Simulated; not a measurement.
The system is TaF3.

```
Ta F
1.0
     3.90120    0.00000    0.00000
     0.00000    3.90120    0.00000
     0.00000    0.00000    3.90120
Ta F
1 3
Direct
  0.00000 0.00000 0.00000
  0.00000 0.00000 0.50000
  0.00000 0.50000 0.00000
  0.50000 0.00000 0.00000
```

| Quantity | Value |
| --- | --- |
| Program | unnamed code |
| Task | relaxation of cell and atoms |
| Functional | PBE |
| Dispersion | D4 |
| Potentials or basis | built-in PAW |
| Cutoff | 420 eV (not typed: the program's choice for these potentials) |
| k mesh | 7 × 7 × 7 |
| Occupations | fermi-dirac, width 0.05 eV |
| Spin | no spin polarisation |

At the start: volume 14.84 Å³/atom.

**Question.** How do energy, volume and symmetry change on relaxing?

**Answer.** It ends after 10 steps and the volume is 17.42 Å³/atom (+17.4 %); space group Pm-3m (No. 221, to 0.05 Å).

The path:
```
step  energy change (eV)  largest force (eV/Å)  volume (Å³)
   1              0.0000                0.0000        59.37
   2             -0.5923                0.0000        67.44
   3             -0.5960                0.0000        68.29
   4             -0.5956                0.0000        68.44
   5             -0.6754                0.0000        68.44
   6             -0.6793                0.0000        69.45
   7             -0.6787                0.0000        69.66
   8             -0.6833                0.0000        69.66
   9             -0.6832                0.0000        69.69
  10             -0.6833                0.0000        69.69
```

Final structure:
```cif
data_structure
_symmetry_space_group_name_H-M 'P 1'
_symmetry_Int_Tables_number 1
_cell_length_a 4.1152
_cell_length_b 4.1152
_cell_length_c 4.1152
_cell_angle_alpha 90.000
_cell_angle_beta 90.000
_cell_angle_gamma 90.000
_cell_volume 69.69
loop_
_atom_site_label
_atom_site_type_symbol
_atom_site_fract_x
_atom_site_fract_y
_atom_site_fract_z
_atom_site_occupancy
Ta1 Ta 0.00000 0.00000 0.00000 1
F1 F 0.00000 0.00000 0.50000 1
F2 F 0.00000 0.50000 0.00000 1
F3 F 0.50000 0.00000 0.00000 1
```

Caveat: the volume moved by over 15 %; the plane-wave basis is chosen anew once the cell has moved, so the energies of steps on either side of that aren't comparable; the pressure holds a Pulay correction of +0.5 GPa for the finite cutoff; pairwise dispersion overbinds metals, which lowers pressure and volume.

Timing: a run of the PBE+D4 cell relaxation behind this (4 atoms in its input) needed 14 s of wall time on 2 threads of Arm Neoverse V1, with a peak memory of 0.33 GiB. Command: `dft run input.yaml --threads 2 --pin off --max-ram 5632MiB --backend cpu --events-out ev --progress --plain --runs-dir out`. The host was shared, so the time is rough. The program was a development build.
